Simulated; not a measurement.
TiWC2:

```
W Ti C
1.0
     1.53442    0.88590    5.05550
    -1.53442    0.88590    5.05550
     0.00000   -1.77180    5.05550
W Ti C
1 1 2
Direct
  0.00000 0.00000 0.00000
  0.50000 0.50000 0.50000
  0.75063 0.75063 0.75063
  0.24937 0.24937 0.24937
```

The cell comes from a database or a generator and needn't be the stable form of this composition.

Program: an electronic-structure code. Alike in all runs: task density of states; potentials or basis all-electron LAPW, scalar-relativistic; no spin polarisation; cell as given; k mesh 10 × 10 × 10; cutoff (eV) 312; smearing fermi-dirac 0.05 eV; basis error allowed 0.002 eV/atom.

Q: Order these runs on this cell by their pressure, lowest first.
A. level PBEsol+U; U Ti d U = 2 eV, W d U = 2 eV
B. level PBEsol+U; U Ti d U = 6 eV, W d U = 6 eV
C. level PBEsol
D. level PBEsol+U; U Ti d U = 4 eV, W d U = 4 eV
E. level PBEsol+U; U Ti d U = 8 eV, W d U = 8 eV

A: C (-9.3 GPa), A (-7.7 GPa), D (-5.9 GPa), B (-3.7 GPa), E (-0.5 GPa).

Caveats: U is the effective U less J, on atomic orbitals that reach past the spheres (some runs); U without spin polarisation on a metal has little footing (some runs); the U is typed as a test and isn't derived for this compound (some runs).

Run times: 5 timed runs behind this (inputs of 4 atoms) took 41 to 58 s of wall time each (median 55 s), on 2 threads of Arm Neoverse V2. Launch command: `dft run input.yaml --threads 2 --pin off --max-ram 8192MiB --backend cpu --events-out ev --progress --plain --runs-dir out`. The hosts were shared, and the program was a development build.
